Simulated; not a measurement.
Does Zn2SnO4 in Fd-3m form from SnO2 and ZnO?

Plane-wave DFT with scalar-relativistic PAW potentials, cutoff 420 eV, Γ-centred meshes chosen by cell and gap, Gaussian smearing with energies taken to zero width. Every cell was relaxed (cell and atoms) in a run of its own, within the symmetry of its start. Functional: PBEsol.

The ternary relaxed to Fd-3m, 14 atoms in the computed cell, a = 8.637 Å; sites (symmetry × multiplicity) Zn .-3m × 16, Sn -43m × 8, O .3m × 32.

Total energies hold large constants for each element; a whole number of eV per atom of each element is taken off below, which cancels in a balanced reaction.

| compound | lowest structure computed | structures tried | V (Å³/atom) | gap on mesh (eV) | E (eV per formula unit, common shift removed) |
| --- | --- | --- | --- | --- | --- |
| Zn2SnO4 | Fd-3m | 1 | 11.50 | 0.44 | -11.0025 |
| SnO2 | P4_2/mnm | 2 | 12.17 | 0.92 | -5.5338 |
| ZnO | P6_3mc | 4 | 11.78 | 0.70 | -3.1290 |

Q: Balance the reaction and work out its energy at 0 K.

A: The balance is SnO2 + 2 ZnO → Zn2SnO4. ΔE = 0.789 eV per formula unit, 113 meV/atom, and the volume changes by -3.7 %. This form of the ternary lies above these binaries, so at 0 K it is at best metastable, by at least this much. Against the elements it is bound by 1.47 eV/atom, 13 times the size of this reaction energy: the binaries together are bound more strongly still, and stability is decided by the small difference. A lower form of a binary that wasn't tried would raise the value, and a lower form of the ternary would lower it.

Timing: 6 timed runs behind this (inputs of 2 to 14 atoms) took 0.83 to 56 s of wall time each (median 17 s), on 1 to 4 threads of Arm Neoverse N1 or Arm Neoverse V1 (where recorded). Launch command of the longest: `dft run input.yaml --threads 4 --pin off --max-ram 12288MiB --backend cpu --events-out ev --progress --plain --runs-dir out`. Some hosts were shared, and the program was a development build.
